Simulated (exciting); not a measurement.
# TiSi (Amm2) in exciting: notebook

Aim: see how the results for TiSi move with the level of theory and the settings. Levels: PBE, RPBE. Tasks: single point.

All numbers are computed with exciting sodium; they aren't measurements. Logs are shortened: lines on timing, memory, paths and dates and some standing lists are left out, and cuts for length are marked.

### Step 1. The structure

It takes space group Amm2 (No. 38, orthorhombic). The conventional cell has a = 3.799 Å, b = 3.613 Å, c = 4.279 Å, α = 90.00°, β = 90.00°, γ = 90.00°. Ti (site symmetry mm2) is surrounded by 8 Si at 2.62 to 2.90 Å and 4 Ti at 2.80 Å. Si (site symmetry mm2) has 8 Ti at 2.62 to 2.90 Å and 4 Si at 2.80 Å as nearest neighbours.

The cell comes from a database or a generator and needn't be the stable form of this composition.

### Step 2. Single point, PBE

File input.xml:

```xml
<input>
  <title>TiSi</title>
  <structure speciespath="./" tshift="false">
    <crystal scale="1">
      <basevect>0.000000000000 3.414162520183 -4.043033138840</basevect>
      <basevect>0.000000000000 3.414162520183 4.043033138840</basevect>
      <basevect>7.178973171421 0.000000000000 0.000000000000</basevect>
    </crystal>
    <species speciesfile="Ti.xml" rmt="2">
      <atom coord="0.955164000000 0.044836000000 0.000000000000"/>
    </species>
    <species speciesfile="Si.xml" rmt="2">
      <atom coord="0.443336000000 0.556664000000 0.500000000000"/>
    </species>
  </structure>
  <groundstate do="fromscratch" ngridk="10 10 7" rgkmax="9" gmaxvr="14" lmaxapw="10" lmaxmat="10" lmaxvr="8" xctype="GGA_PBE" stype="Gaussian" swidth="0.00073499" nempty="14" ValenceRelativity="iora*" epsengy="1e-05" epspot="1e-05" maxscl="60" tforce="true" outputlevel="low"/>
</input>
```

Potentials or basis: all-electron LAPW+lo, shipped species files, valence relativity iora*.

The run is started by

```
> OMP_NUM_THREADS=1 exciting_smp
```

INFO.OUT:

```text
================================================================================
EXCITING SODIUM started
[... 10 lines left out ...]

 Lattice vectors (cartesian) :
      0.0000000000      3.4141625202     -4.0430331388
      0.0000000000      3.4141625202      4.0430331388
      7.1789731714      0.0000000000      0.0000000000

 Reciprocal lattice vectors (cartesian) :
      0.0000000000      0.9201649409     -0.7770385613
     -0.0000000000      0.9201649409      0.7770385613
      0.8752206140     -0.0000000000      0.0000000000

 Unit cell volume                           :     198.1909491377
 Brillouin zone volume                      :       1.2515718529

 Species :    1 (Ti)
     parameters loaded from                 :    Ti.xml
     name                                   :    titanium

     atomic positions (lattice) :
       1 :   0.95516400  0.04483600  0.00000000

 Species :    2 (Si)
     parameters loaded from                 :    Si.xml
     name                                   :    silicon

     atomic positions (lattice) :
       1 :   0.44333600  0.55666400  0.50000000

 Total number of atoms per unit cell        :       2

 Spin treatment                             :    spin-unpolarised

 Number of Bravais lattice symmetries       :       8
 Number of crystal symmetries               :       4

 k-point grid                               :      10   10    7
 Total number of k-points                   :     220
 k-point set is reduced with crystal symmetries

 R^MT_min * |G+k|_max (rgkmax)              :       9.00000000

 G-vector grid sizes                        :      24    24    32
 Total number of G-vectors                  :    9199

 Total nuclear charge                       :     -36.00000000
 Total electronic charge                    :      36.00000000

 Number of empty states                     :      14
 Total number of valence states             :      23

 Exchange-correlation type                  :      20
     Perdew-Burke-Ernzerhof, Phys. Rev. Lett. 77, 3865 (1996)
     Generalised gradient approximation (GGA)

 Smearing scheme                            :    Gaussian
 Smearing width                             :       0.00073499

++++++++++++++++++++++++++++++++++++++++++++++++++++++++++++++++++++++++++++++++
+ Ending initialization                                                        +
++++++++++++++++++++++++++++++++++++++++++++++++++++++++++++++++++++++++++++++++

********************************************************************************
* Groundstate module started                                                   *
********************************************************************************
 Output level for this task is set to low

++++++++++++++++++++++++++++++++++++++++++++++++++++++++++++++++++++++++++++++++
[... 5 lines left out ...]
+ SCF iteration number :    1                                                  +
++++++++++++++++++++++++++++++++++++++++++++++++++++++++++++++++++++++++++++++++
 Total energy                               :     -1142.11719840
 _______________________________________________________________
 Fermi energy                               :         0.38335761
 DOS at Fermi energy (states/Ha/cell)       :        24.45181060
 Electron charge: Core leakage              :         0.00377911

++++++++++++++++++++++++++++++++++++++++++++++++++++++++++++++++++++++++++++++++
+ SCF iteration number :    2                                                  +
++++++++++++++++++++++++++++++++++++++++++++++++++++++++++++++++++++++++++++++++
 Total energy                               :     -1143.31927726
 _______________________________________________________________
 Fermi energy                               :         0.37882633
 DOS at Fermi energy (states/Ha/cell)       :        43.89792319
 Electron charge: Core leakage              :         0.00375104

 RMS change in effective potential (target) :  0.779425E-01  ( 0.100000E-04)
 Absolute change in total energy   (target) :   1.20208      ( 0.100000E-04)
 Charge distance                   (target) :  0.387625E-02  ( 0.100000E-04)
 Abs. change in max-nonIBS-force   (target) :  0.964270E-02  ( 0.500000E-04)

++++++++++++++++++++++++++++++++++++++++++++++++++++++++++++++++++++++++++++++++
+ SCF iteration number :    3                                                  +
++++++++++++++++++++++++++++++++++++++++++++++++++++++++++++++++++++++++++++++++
 Total energy                               :     -1143.62772187
 _______________________________________________________________
 Fermi energy                               :         0.37840983
 DOS at Fermi energy (states/Ha/cell)       :        51.71685083
 Electron charge: Core leakage              :         0.00372523

 RMS change in effective potential (target) :  0.570447E-01  ( 0.100000E-04)
 Absolute change in total energy   (target) :  0.308445      ( 0.100000E-04)
 Charge distance                   (target) :  0.190477E-02  ( 0.100000E-04)
 Abs. change in max-nonIBS-force   (target) :  0.595243E-03  ( 0.500000E-04)

++++++++++++++++++++++++++++++++++++++++++++++++++++++++++++++++++++++++++++++++
+ SCF iteration number :    4                                                  +
++++++++++++++++++++++++++++++++++++++++++++++++++++++++++++++++++++++++++++++++
 Total energy                               :     -1143.96698702
 _______________________________________________________________
 Fermi energy                               :         0.37654707
 DOS at Fermi energy (states/Ha/cell)       :        51.96126688
 Electron charge: Core leakage              :         0.00372479
[... 113 lines left out ...]
 RMS change in effective potential (target) :  0.228385E-07  ( 0.100000E-04)
 Absolute change in total energy   (target) :  0.160371E-04  ( 0.100000E-04)
 Charge distance                   (target) :  0.700817E-07  ( 0.100000E-04)
 Abs. change in max-nonIBS-force   (target) :  0.911181E-06  ( 0.500000E-04)

++++++++++++++++++++++++++++++++++++++++++++++++++++++++++++++++++++++++++++++++
+ SCF iteration number :   13                                                  +
++++++++++++++++++++++++++++++++++++++++++++++++++++++++++++++++++++++++++++++++
 Total energy                               :     -1143.89328356
 _______________________________________________________________
 Fermi energy                               :         0.37854877
 DOS at Fermi energy (states/Ha/cell)       :        53.97396055
 Electron charge: Core leakage              :         0.00368631

 RMS change in effective potential (target) :  0.166230E-07  ( 0.100000E-04)
 Absolute change in total energy   (target) :  0.157677E-05  ( 0.100000E-04)
 Charge distance                   (target) :  0.102064E-07  ( 0.100000E-04)
 Abs. change in max-nonIBS-force   (target) :  0.468142E-06  ( 0.500000E-04)

++++++++++++++++++++++++++++++++++++++++++++++++++++++++++++++++++++++++++++++++
+ SCF iteration number :   14                                                  +
++++++++++++++++++++++++++++++++++++++++++++++++++++++++++++++++++++++++++++++++
 Total energy                               :     -1143.89328451
 _______________________________________________________________
 Fermi energy                               :         0.37854877
 DOS at Fermi energy (states/Ha/cell)       :        53.97395626
 Electron charge: Core leakage              :         0.00368631

 RMS change in effective potential (target) :  0.422866E-08  ( 0.100000E-04)
 Absolute change in total energy   (target) :  0.945269E-06  ( 0.100000E-04)
 Charge distance                   (target) :  0.425742E-08  ( 0.100000E-04)
 Abs. change in max-nonIBS-force   (target) :  0.216979E-06  ( 0.500000E-04)

++++++++++++++++++++++++++++++++++++++++++++++++++++++++++++++++++++++++++++++++
| Convergency criteria checked for the last 2 iterations                       +
| Convergence targets achieved. Performing final SCF iteration                 +
++++++++++++++++++++++++++++++++++++++++++++++++++++++++++++++++++++++++++++++++
 Total energy                               :     -1143.89328411
 _______________________________________________________________
 Fermi energy                               :         0.37854877
 DOS at Fermi energy (states/Ha/cell)       :        53.97395809
 Electron charge: Core leakage              :         0.00368631

++++++++++++++++++++++++++++++++++++++++++++++++++++++++++++++++++++++++++++++++
+ Self-consistent loop stopped                                                 +
++++++++++++++++++++++++++++++++++++++++++++++++++++++++++++++++++++++++++++++++
 STATE.OUT is written

--------------------------------------------------------------------------------
- Writing atomic positions and forces                                          -
--------------------------------------------------------------------------------

 Atomic positions (lattice) :
 atom     1  Ti  :     0.95516400    0.04483600    0.00000000
 atom     2  Si  :     0.44333600    0.55666400    0.50000000

 Total atomic forces including IBS (cartesian) :
 atom     1  Ti  :     0.00000000   -0.00000000    0.00089731
 atom     2  Si  :     0.00000000    0.00000000   -0.00089731

 Atomic force components including IBS (cartesian) :
 atom     1  Ti  :     0.00000000    0.00000000   -0.00216964   HF force
                 :     0.00000000   -0.00000000    0.00317530   core correction
                 :     0.00000000    0.00000000   -0.00010835   IBS correction
 atom     2  Si  :     0.00000000   -0.00000000    0.00216964   HF force
                 :     0.00000000    0.00000000   -0.00317530   core correction
                 :     0.00000000    0.00000000    0.00010835   IBS correction

********************************************************************************
* Groundstate module stopped                                                   *
********************************************************************************

================================================================================
| EXCITING SODIUM stopped                                                      =
================================================================================
```

It took 7.4 min on 1 thread of Arm Neoverse V1, shared host; peak memory 0.13 GiB.

What came out:

```
Free energy            : -31126.9224 eV
Largest force          : 0.046 eV/Å
Band gap on the k mesh : none (metal or under the smearing width)
```

Forces in eV/Å, atoms in the order of the input:
```
Ti   0.000  0.000  0.046
Si   0.000  0.000 -0.046
```

### Step 3. Single point, RPBE

File input.xml:

```xml
<input>
  <title>TiSi</title>
  <structure speciespath="./" tshift="false">
    <crystal scale="1">
      <basevect>0.000000000000 3.414162520183 -4.043033138840</basevect>
      <basevect>0.000000000000 3.414162520183 4.043033138840</basevect>
      <basevect>7.178973171421 0.000000000000 0.000000000000</basevect>
    </crystal>
    <species speciesfile="Ti.xml" rmt="2">
      <atom coord="0.955164000000 0.044836000000 0.000000000000"/>
    </species>
    <species speciesfile="Si.xml" rmt="2">
      <atom coord="0.443336000000 0.556664000000 0.500000000000"/>
    </species>
  </structure>
  <groundstate do="fromscratch" ngridk="10 10 7" rgkmax="9" gmaxvr="14" lmaxapw="10" lmaxmat="10" lmaxvr="8" stype="Gaussian" swidth="0.00367493" nempty="14" ValenceRelativity="iora*" epsengy="1e-05" epspot="1e-05" maxscl="60" tforce="true" outputlevel="low">
    <libxc exchange="XC_GGA_X_RPBE" correlation="XC_GGA_C_PBE"/>
  </groundstate>
  <properties>
    <chargedensityplot>
      <plot3d>
        <box grid="15 15 19">
          <origin coord="0 0 0"/>
          <point coord="1 0 0"/>
          <point coord="0 1 0"/>
          <point coord="0 0 1"/>
        </box>
      </plot3d>
    </chargedensityplot>
    <elfplot>
      <plot3d>
        <box grid="15 15 19">
          <origin coord="0 0 0"/>
          <point coord="1 0 0"/>
          <point coord="0 1 0"/>
          <point coord="0 0 1"/>
        </box>
      </plot3d>
    </elfplot>
    <exccplot>
      <plot3d>
        <box grid="15 15 19">
          <origin coord="0 0 0"/>
          <point coord="1 0 0"/>
          <point coord="0 1 0"/>
          <point coord="0 0 1"/>
        </box>
      </plot3d>
    </exccplot>
  </properties>
</input>
```

Potentials or basis: all-electron LAPW+lo, shipped species files, valence relativity iora*.

The run is started by

```
> OMP_NUM_THREADS=1 exciting_smp
```

It took 8.5 min on 1 thread of Arm Neoverse V1, shared host; peak memory 0.13 GiB.

It converged, with:

```yaml
Free_energy: -31134.3238 eV
Largest_force: 0.050 eV/Å
Band_gap_on_the_k_mesh: none (metal or under the smearing width)
Density_of_states_at_the_Fermi_level: 0.99 states/eV per cell
```

Forces on the atoms (eV/Å):
```
Ti   0.000  0.000  0.050
Si   0.000  0.000 -0.050
```

Levels at points of the mesh, in eV from the Fermi level:
```csv
k point,band 5,band 6,band 7,band 8,band 9,band 10,band 11,band 12
"(0.00, 0.00, 0.00)",-11.64,-2.33,-1.60,-1.04,1.67,2.41,2.89,5.19
"(0.50, 0.00, 0.00)",-7.57,-6.25,-2.77,-0.82,1.79,2.35,4.24,4.86
"(0.50, 0.50, 0.00)",-5.79,-3.80,-1.35,-1.23,-0.79,-0.21,3.01,3.17
```

Caveat: the log's total energy holds no entropy term; the free energy is that total less TS from the occupations.
